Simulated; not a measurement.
# In2SbAs (R3m): notebook

The runs below take In2SbAs through elastic constants, density of states, with PBEsol.

Everything below comes from runs of the program. Logs are shortened: lines on timing, memory, paths and dates and some standing lists are left out, and cuts for length are marked.

**1. The structure**

It takes space group R3m (No. 160, trigonal). Conventional cell: a = 4.540 Å, b = 4.540 Å, c = 22.204 Å, α = 90.00°, β = 90.00°, γ = 120.00°. Around Sb (site symmetry 3m) lie 4 In at 2.82 to 2.88 Å. Around In (site symmetry 3m) lie 3 As at 2.74 Å and 1 Sb at 2.88 Å. In (site symmetry 3m) is surrounded by 1 As at 2.67 Å and 3 Sb at 2.82 Å. Around As (site symmetry 3m) lie 4 In at 2.67 to 2.74 Å.

The cell comes from a database or a generator and needn't be the stable form of this composition.

**2. Elastic constants, PBEsol**

The input, input.yaml:

```yaml
crystal:
  lattice:
    - [2.2698330372, 1.3104887151, 7.4013705548]
    - [-2.2698330372, 1.3104887151, 7.4013705548]
    - [0.0, -2.6209774301, 7.4013705548]
  atoms:
    - { symbol: Sb, position: [0.624691, 0.624691, 0.624691] }
    - { symbol: In, position: [0.495133, 0.495133, 0.495133] }
    - { symbol: In, position: [0.004911, 0.004911, 0.004911] }
    - { symbol: As, position: [0.125265, 0.125265, 0.125265] }
hamiltonian:
  xc: pbesol
  pseudopotentials: { kind: paw }
kpoints:
  mp_grid: { grid: [6, 6, 6] }
scf:
  occupations: { method: fermi_dirac, width: 0.05 }
output:
  forces: true
  stress: true
elastic:
  mode: relaxed_ion
  stencil: two_point
```

Potentials or basis: built-in PAW.

Launch:

```console
> dft run input.yaml --threads 2 --pin off --max-ram 5632MiB --backend cpu --events-out ev --progress --plain --runs-dir out
```

Log:

```text
Warning: RAYON_NUM_THREADS=2 ignored (pool sized by the plan → 2); use --threads N
Engine: dft, x86_64-unknown-linux-gnu
Pseudopotentials: kind: paw
Pseudopotential: Sb, paw, valence charge 15, recommended cutoff 420 eV (normal), Sb.paw
Pseudopotential: In, paw, valence charge 13, recommended cutoff 420 eV (normal), In.paw
Pseudopotential: As, paw, valence charge 15, recommended cutoff 420 eV (normal), As.paw
Functional definition: PBEsol
  exchange = pbesol_x
  correlation = pbesol_c
Crystal: 4 atoms, lattice volume = 132.096 Å³
Basis set: ecut = 420 eV, 2575 PW (Γ), exchange–correlation on 108×108×108 points (8 copies of the dense FFT grid, shifted against one another)
Bands: 34, of which v1, the nominal top of the filled ones, is band 28 counted from 1 (27 counted from 0)
Symmetry: 6 space group operations
Space group: R3m (ITA 160), of the structure as read, at distance tolerance 5.1e-5 Å
k-points: 32 of 216 (time reversal used)
Non-local potential: Sb, projectors of the file, l = 0: 2, l = 1: 2, l = 2: 2, l = 3: 2
Non-local potential: In, projectors of the file, l = 0: 2, l = 1: 2, l = 2: 2, l = 3: 2
Non-local potential: As, projectors of the file, l = 0: 2, l = 1: 2, l = 2: 3, l = 3: 1
PAW form: soft (Blöchl's): semilocal exchange-correlation on the pseudo side does not see the compensation charge
PAW frozen core: Sb, regenerated for the run's functional, and the local potential with it (the file was generated under x = pbe(κ = 0.804, μ = 0.2195149727645171), c = pbe(β = 0.06672455060314922))
PAW frozen core: In, regenerated for the run's functional, and the local potential with it (the file was generated under x = pbe(κ = 0.804, μ = 0.2195149727645171), c = pbe(β = 0.06672455060314922))
PAW frozen core: As, regenerated for the run's functional, and the local potential with it (the file was generated under x = pbe(κ = 0.804, μ = 0.2195149727645171), c = pbe(β = 0.06672455060314922))
PAW one-centre angular grid: Sb, 590 points (default); XC on 64 Gauss nodes
PAW one-centre angular grid: In, 590 points (default); XC on 64 Gauss nodes
PAW one-centre angular grid: As, 590 points (default); XC on 64 Gauss nodes
Initial density: superposition of atomic densities (neutral atoms: chi_scale 0, normalization atom), corrected by the library's trained network
Initial wavefunctions: pseudopotential atomic-orbital guess
[... 461 lines left out ...]
       -2.167651       0.000000       0.000000
        0.000000      -2.167651       0.000000
        0.000000       0.000000      -2.128949
  P = ⅓ Tr σ = -2.1548 GPa (-21.548 kbar)
--- Band table (eV; the first three rows and the last of 32) ---
  k-point 0: bands = ["-28.6111", "-28.6111", "-28.6028", "-28.6002", "-28.6002", "-21.6422", "-21.6365", "-21.6365", "-21.6194", "-21.6194", "-7.8732", "-7.8195", "-7.8195", "-7.7569", "-7.7569", "-7.6919", "-7.6481", "-7.6481", "-7.5751", "-7.5751", "-4.5049", "-2.8951", "1.1818", "5.5380", "5.5380", "5.6358", "6.5324", "6.7320", "6.7320", "7.4136", "9.9291", "9.9291", "9.9727", "10.7187"]
  k-point 1: bands = ["-28.6111", "-28.6110", "-28.6027", "-28.6002", "-28.6002", "-21.6420", "-21.6366", "-21.6363", "-21.6195", "-21.6190", "-7.8781", "-7.8248", "-7.8130", "-7.7594", "-7.7554", "-7.6890", "-7.6529", "-7.6422", "-7.5783", "-7.5750", "-4.3186", "-2.7369", "1.2521", "3.9797", "4.6496", "5.2889", "6.1003", "6.2430", "7.5571", "8.6016", "9.5753", "10.4012", "10.6259", "10.8045"]
  k-point 2: bands = ["-28.6111", "-28.6109", "-28.6027", "-28.6002", "-28.6001", "-21.6415", "-21.6369", "-21.6360", "-21.6195", "-21.6181", "-7.8958", "-7.8263", "-7.8014", "-7.7636", "-7.7509", "-7.6965", "-7.6504", "-7.6317", "-7.5843", "-7.5736", "-3.8642", "-2.3814", "1.1987", "2.4848", "3.6053", "4.8927", "5.1224", "5.5562", "8.2174", "8.7694", "9.6109", "10.9895", "11.5813", "11.7155"]
  k-point 31: bands = ["-28.6111", "-28.6111", "-28.6028", "-28.6002", "-28.6002", "-21.6422", "-21.6365", "-21.6365", "-21.6194", "-21.6194", "-7.8697", "-7.8186", "-7.8186", "-7.7558", "-7.7558", "-7.6965", "-7.6499", "-7.6499", "-7.5754", "-7.5754", "-4.3234", "-3.2963", "2.8602", "3.0918", "5.6828", "5.6828", "6.4348", "6.4348", "6.8634", "7.9785", "10.5514", "10.5514", "10.6661", "10.6661"]
--- Elastic constants: 3 strain directions × 2 members + reference (group order 6) ---
  dense FFT box of the reference and of every strained cell: 54×54×54
  strains applied: 11, 33, 23; error gains: componentwise 1.00 (the most a stress slope's error grows in a printed constant), spectral 1.41 (1 for all six strains in a standard setting)
  reference relaxed by the batch: 4 steps; max|allowed force component| 1.71e-2 eV/Å at the deck's positions, 4.66e-5 at the last accepted step, 4.66e-5 by the solve of record
  largest displacement 2.3e-3 Å; the constants are those of the deck's cell at these positions:
  atoms:
    - { symbol: Sb, position: [0.6246638107459429, 0.6246638107459429, 0.6246638107459429] }
    - { symbol: In, position: [0.49523595297391493, 0.49523595297391493, 0.49523595297391493] }
    - { symbol: In, position: [0.0048327797752359195, 0.0048327797752359195, 0.00483277977523592] }
    - { symbol: As, position: [0.12526745650490623, 0.12526745650490623, 0.1252674565049062] }
  C = ∂σ_k/∂η_j (tension-positive GPa; Voigt order 11 22 33 23 13 12):
        67.608     24.763     18.359     -6.327      0.000     -0.000
        24.763     67.608     18.359      6.327     -0.000      0.000
        18.402     18.402     75.941      0.000      0.000      0.000
        -6.327      6.327      0.000     19.577     -0.000      0.000
         0.000     -0.000      0.000     -0.000     19.577     -6.327
         0.000     -0.000      0.000      0.000     -6.327     21.423
  reference stress σ⁰ (GPa):      2.168      2.168      2.129     -0.000     -0.000     -0.000
  C* (energy form; C + prestress term) asymmetry max|C*_kj − C*_jk| = 5.021e-3 GPa — a small one proves nothing (zero by symmetry where the batch's group is 432, −43m or m−3m); a large one is finite-difference/SCF noise where every solve meets its electron count
  moduli (Voigt/Reuss/Hill, GPa): K = 37.13/37.13/37.13   G = 22.09/19.90/20.99   E = 52.99   ν = 0.262
  mechanically stable: yes (min eigenvalue of sym C = 14.11 GPa)
  strain η (Voigt 11):  stress-route row diagonal C_11 = 67.61 GPa, energy-path curvature d²(F+E_count+ΔE)/dδ²/Ω₀ = 67.64 GPa
         δ    σ_11 (GPa)             F (eV)   n_scf  n_hpsi   n_pw
    -2.000e-3       2.0317      -22272.3157911       4   31841   2610   relax 5 steps, max|allowed force component| 7.47e-6 eV/Å
     2.000e-3       2.3021      -22272.3086514       4   31808   2618   relax 3 steps, max|allowed force component| 1.61e-5 eV/Å
  strain η (Voigt 33):  stress-route row diagonal C_33 = 75.94 GPa, energy-path curvature d²(F+E_count+ΔE)/dδ²/Ω₀ = 75.95 GPa
         δ    σ_33 (GPa)             F (eV)   n_scf  n_hpsi   n_pw
    -2.000e-3       1.9766      -22272.3157232       4   14951   2599   relax 3 steps, max|allowed force component| 8.72e-6 eV/Å
     2.000e-3       2.2803      -22272.3087012       4   14903   2611   relax 4 steps, max|allowed force component| 1.19e-5 eV/Å
  strain η (Voigt 23):  stress-route row diagonal C_44 = 19.58 GPa, energy-path curvature d²(F+E_count+ΔE)/dδ²/Ω₀ = 18.50 GPa
         δ    σ_23 (GPa)             F (eV)   n_scf  n_hpsi   n_pw
    -2.000e-3      -0.0392      -22272.3123048       4   31885   2606   relax 4 steps, max|allowed force component| 2.19e-5 eV/Å
     2.000e-3       0.0391      -22272.3123046       4   31691   2606   relax 3 steps, max|allowed force component| 1.47e-5 eV/Å
```

elastic.tsv:

```text
# convention: tension-positive GPa; Voigt order 11 22 33 23 13 12; engineering shear strains; stresses and constants hold the Pulay correction, whose part of sigma0, of c and of each member's stress the lines and columns named pulay_correction_..._gpa give (of c_energy it is that of c and, on the columns of strains 1 to 3, that of sigma0; of a layer's constants it is that of c in the plane, times a tenth of its plane spacing in ang); where a line pulay_correction_withheld stands none holds it
[... 16 lines left out ...]
6	5.3720453361e-15	-1.7906817787e-15	1.3588040322e-15	4.5162805910e-16	-6.3273815898e0	2.1422625254e1	5.3720453361e-15	-1.7906817787e-15	1.3588040322e-15	4.5162805910e-16	-6.3273815898e0	2.1422625254e1	1.0748335025e-17	-3.5827783415e-18	3.7197847237e-18	-5.9771188791e-20	-7.5922799082e-4	3.9483687716e-3
```

Run time: 6.2 min. Hardware: 2 threads of Intel Xeon Platinum 8375C at 2.90GHz (Ice Lake), shared host; peak memory 0.74 GiB.

What came out:

| Quantity | Value |
| --- | --- |
| Free energy | -22272.3123 eV |
| Pressure | -2.2 GPa |
| Band gap on the k mesh | none (metal or under the smearing width) |
| Voigt bulk modulus | 37 GPa |

Elastic tensor in Voigt notation (GPa, in the Cartesian axes of the cell as first typed):
```
68 25 18 -6  0  0
25 68 18  6  0  0
18 18 76  0  0  0
-6  6  0 20  0  0
 0  0  0  0 20 -6
 0  0  0  0 -6 21
```

Caveat: elastic constants of metals need much finer meshes, so these are rough; the PAW data sets come from PBE, with cores solved anew for the run's functional, which leaves a small shift of forces and pressure. Spin-orbit coupling is left out, which matters for the levels of Sb.

**3. Density of states, PBEsol**

Changes to input.yaml since step 2:

```diff
@@ -17,2 +17,3 @@
   occupations: { method: fermi_dirac, width: 0.05 }
+  n_extra_bands: 10
 output:
@@ -20,4 +21,3 @@
   stress: true
-elastic:
-  mode: relaxed_ion
-  stencil: two_point
+  eigenvalues: true
+  dos: { projected: false, de: 0.05, nscf_kmesh: { grid: [9, 9, 9] } }
```

Potentials or basis: built-in PAW.

Launch:

```console
> dft run input.yaml --threads 2 --pin off --max-ram 5632MiB --backend cpu --events-out ev --progress --plain --runs-dir out
```

Wall time 16 s (2 threads of Intel Xeon Platinum 8375C at 2.90GHz (Ice Lake), shared host); peak memory 0.6 GiB.

Results (log left out):

* Free energy: -22272.3123 eV
* Pressure: -2.2 GPa
* Largest force: 0.017 eV/Å
* Band gap on the k mesh: none (metal or under the smearing width)
* Density of states at the Fermi level: 0.01 states/eV per cell

Forces on the atoms (eV/Å):
```
Sb   0.000  0.000 -0.008
In   0.000  0.000  0.017
In   0.000  0.000 -0.013
As   0.000  0.000  0.004
```

Levels at points of the mesh, in eV from the Fermi level:
| k point | band 24 | band 25 | band 26 | band 27 | band 28 | band 29 | band 30 | band 31 | band 32 | band 33 |
| --- | --- | --- | --- | --- | --- | --- | --- | --- | --- | --- |
| (0.00, 0.00, 0.00) | -1.18 | -1.18 | -1.08 | -0.18 | 0.02 | 0.02 | 0.70 | 3.21 | 3.21 | 3.26 |
| (0.00, 0.00, -0.50) | -5.26 | -2.67 | -2.56 | -1.99 | -1.43 | 1.49 | 2.02 | 3.48 | 3.65 | 5.04 |
| (0.00, -0.50, -0.50) | -5.52 | -2.28 | -2.23 | -1.03 | -0.96 | 0.34 | 1.34 | 1.46 | 4.01 | 4.02 |
| (-0.50, -0.50, -0.50) | -3.63 | -1.04 | -1.04 | -0.28 | -0.28 | 0.14 | 1.27 | 3.84 | 3.84 | 3.95 |

States per cell in windows of 1 eV (zero at the Fermi level; states under -8 eV left out):
```
from (eV)  total
     -8.0   0.00
     -7.0   0.00
     -6.0   2.59
     -5.0   0.90
     -4.0   0.65
     -3.0   3.60
     -2.0   3.31
     -1.0   0.95
      0.0   0.43
      1.0   2.48
      2.0   2.26
      3.0   2.99
      4.0   3.44
      5.0   2.64
      6.0   2.38
      7.0   2.98
```

Caveat: the PAW data sets come from PBE, with cores solved anew for the run's functional, which leaves a small shift of forces and pressure; the density of states is complete only up to the lowest level of the last band computed. Spin-orbit coupling is left out, which matters for the levels of Sb.
